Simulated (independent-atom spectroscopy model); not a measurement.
## Microprobe k-ratios of CsCeHgSe₃

Material: CsCeHgSe₃, density 6.05 g/cm³ (from a cell in the Crystallography Open Database). Simulated microprobe data: single-scattering Monte Carlo (8000 tracks, Dirac elastic cross sections, Joy-Luo stopping), k-ratios against notional pure-element standards, absorption on the way out, no fluorescence or Coster-Kronig feeding. H to Be give no line.

Input settings:

```yaml
task: "epma"
elements: ["Cs", "Ce", "Hg", "Se"]
counts: [1, 1, 1, 3]
density: 6.05   # g/cm^3
beam_energy: 25.0   # keV
take_off_angle: 40   # deg
```

Beam 25 keV at normal incidence, take-off angle 40°.

```
 line  mass share (%)  k-ratio  k / mass fraction  escaping fraction  mean depth (nm)
Cs Lα            18.7    0.166               0.89               0.73              640
Ce Lα            19.7    0.184               0.93               0.79              630
Hg Mα            28.2    0.182               0.64               0.39              700
Se Lα            33.3    0.158               0.47               0.24              720
```

Run: 1.5 s of CPU time on 1 thread of Intel(R) Xeon(R) Processor @ 2.60GHz (shared host), peak memory 0.87 GiB. The time includes the standards where they had not yet been cached.
